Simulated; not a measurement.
**Calculated ⁹³Nb nuclear quadrupole resonance for NbN**

Cell: an entry of the Crystallography Open Database (COD), whose atoms a relaxation with PBE at fixed cell left in place.

```
Nb N
1.0
     2.96700    0.00000    0.00000
    -1.48350    2.56950    0.00000
     0.00000    0.00000    5.53800
Nb N
2 2
Cartesian
  0.0000 1.7130 1.3845
  1.4835 0.8565 4.1535
  0.0000 0.0000 0.0000
  0.0000 0.0000 2.7690
```

Atom numbers follow the list; atoms alike are taken as one site, whose name carries the number of the first.

The numbers come from a DFT calculation (PBE, plane waves and PAW, scalar-relativistic, collinear spin, 420 eV cutoff, Γ-centred 18×18×9 k-points, Fermi–Dirac smearing 0.05 eV). Start moments as typed (μB): 2 on each Nb, none on the rest.

⁹³Nb: I = 9/2, Q = -320.0 mb (year-2017 value). Static lattice, zero field.

(1) The simulated lines lie at 1.23, 2.47, 3.70, 4.94 MHz. What are |C_Q|, η and |V_zz| at Nb?

## Answers

(1) For I = 9/2 and η = 0 the lines are |C_Q|/24 times 1, 2, 3 and 4; η shifts the lowest up most. Here |C_Q| = 29.6 MHz, η = 0.00 and |V_zz| = 3.83 × 10²¹ V/m². The calculation gives V_zz positive; the lines don't show the sign. The site has 6 N at 2.20 Å.

An axis of threefold or higher order runs through Nb, so V_zz lies along it and η is zero.

At this cell the PBE pressure is 5 GPa, so with PBE the cell would grow if it were relaxed. With no gap above 0.1 eV, as in a metal, the gradients can converge slowly in k. Without spin–orbit coupling (the program notes it for Nb) the gradients can shift by some per cent, and by up to a factor of two, as the program warns. The start moments die out, and the run ends without spin.

The run behind this (4 atoms in its input) needed 16 s (wall time) on one thread of AMD EPYC 9R14 (Zen 4), with a peak memory of 0.64 GiB. Launch command: `dft run input.yaml --threads 1 --pin off --max-ram 3072MiB --backend cpu --events-out ev --progress --plain --runs-dir out`. The host was shared, and the program was a development build.
